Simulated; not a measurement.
## Orbital character of the bands of AgI

```yaml
crystal:
  lattice:
    - [0.00000, 3.03350, 3.03350]
    - [3.03350, 0.00000, 3.03350]
    - [3.03350, 3.03350, 0.00000]
  atoms:
    - { symbol: Ag, position: [0.00000, 0.00000, 0.00000] }
    - { symbol: I, position: [0.50000, 0.50000, 0.50000] }
```

Atom numbers follow the list: Ag1, I2.

The cell is COD entry 1509386, as deposited and not checked against the literature; nothing was relaxed.

No spin–orbit coupling, which matters for the heavy atoms here.

Level of theory: DFT, PBE, all-electron LAPW, scalar-relativistic.

The runs use a Γ-centred 8×8×8 k mesh, Fermi–Dirac smearing of 0.01 eV, basis error target 0.25 meV/atom, no spin polarisation.

Weights are projections on a minimal set of Löwdin-orthogonalised atomic shells, summed over atoms of an element; the rest lies outside that basis, and weights on diffuse cation s shells are inflated where empty shells are missing from it. Energies are in eV from the valence-band top.

Points: X (0.500, 0.000, 0.500), W (0.500, 0.250, 0.750).

```
           state              character
    X, -12.41 eV   I 5s 92 %, Ag 4d 5 %
     X, -4.17 eV                      ?
     X, -3.48 eV             Ag 4d 99 %
     X, -3.20 eV            Ag 4d 100 %
X, -2.97 eV (×2)            Ag 4d 100 %
     X, -2.77 eV   Ag 4d 95 %, I 5s 4 %
X, -2.55 eV (×2)              I 5p 98 %
    W, -12.36 eV              I 5s 96 %
     W, -4.24 eV                      ?
W, -3.93 eV (×2)  I 5p 59 %, Ag 4d 39 %
     W, -2.97 eV            Ag 4d 100 %
     W, -2.87 eV                      ?
W, -2.66 eV (×2)  Ag 4d 60 %, I 5p 39 %
     W, -2.03 eV                      ?
```

Question: What belongs in the row "W, -2.87 eV", column "character"?

Answer: Ag 4d 96 %.

Question: Give the missing entry: row "X, -4.17 eV", column "character".

Answer: I 5p 99 %.

Question: What belongs in the row "W, -2.03 eV", column "character"?

Answer: Ag 4d 44 %, I 5p 30 %, Ag 5s 26 %.

Question: What belongs in the row "W, -4.24 eV", column "character"?

Answer: Ag 4d 53 %, I 5p 40 %, Ag 5s 7 %.

The run behind this (2 atoms in its input) took 23 s on one thread (processor not recorded). The program was a development build.
